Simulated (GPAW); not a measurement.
Crystal: PbO (Litharge).

```xyz
4
Lattice="3.9900 0.0000 0.0000 0.0000 3.9900 0.0000 0.0000 0.0000 5.0100" Properties=species:S:1:pos:R:3 pbc="T T T"
Pb    1.9950    0.0000    3.8076
Pb    0.0000    1.9950    1.2024
O     1.9950    1.9950    0.0000
O     0.0000    0.0000    0.0000
```

Base run:

| Quantity | Value |
| --- | --- |
| Program | GPAW 26.7.0 |
| Functional | LDA |
| Potentials or basis | the program's PAW data sets (release 1.2.1) made for this functional |
| Cutoff | 600 eV |
| Basis | pw |
| k mesh | 6 × 6 × 5 |
| Occupations | fermi-dirac, width 0.05 eV |
| Spin | no spin polarisation |

Its results: band gap on the k mesh 1.10 eV, indirect (least direct gap 2.07 eV).

Task: After a change of settings the same cell gave: band gap on the k mesh with the derivative discontinuity 2.44 eV. Which change was it?
A. functional from LDA to GLLB-SC; cutoff from 600 eV to 800 eV; k mesh from 6 × 6 × 5 to 4 × 4 × 4
B. occupations from fermi-dirac, width 0.05 eV to fermi-dirac, width 0.001 eV
C. functional from LDA to PBEsol; potentials or basis from the program's PAW data sets (release 1.2.1) made for this functional to PAW data sets generated in the run's folder for this functional; cutoff from 600 eV to 650 eV

Result: A.

Caveats: spin-orbit coupling is left out, which as a rule narrows the gap of such compounds by several tenths of an eV; an odd mesh through Γ misses points on the zone boundary, where band edges often lie (some runs); the GLLB-SC gap is the Kohn-Sham gap of the path plus the derivative discontinuity (some runs); a model potential gives levels but no total energy (some runs).

Runs at the PBE level aren't shown here.

Cost: 4 timed runs behind this (inputs of 4 atoms) needed 91 s to 10 min of wall time each, on one thread of various AMD EPYC, Arm Neoverse and Intel Xeon processors. Of these: PBEsol single point, 91 s; LDA single point, 97 s; GLLB-SC band structure, 2.6 min. Each time covers all that its run computed. The hosts were shared with other jobs, which can slow a run.
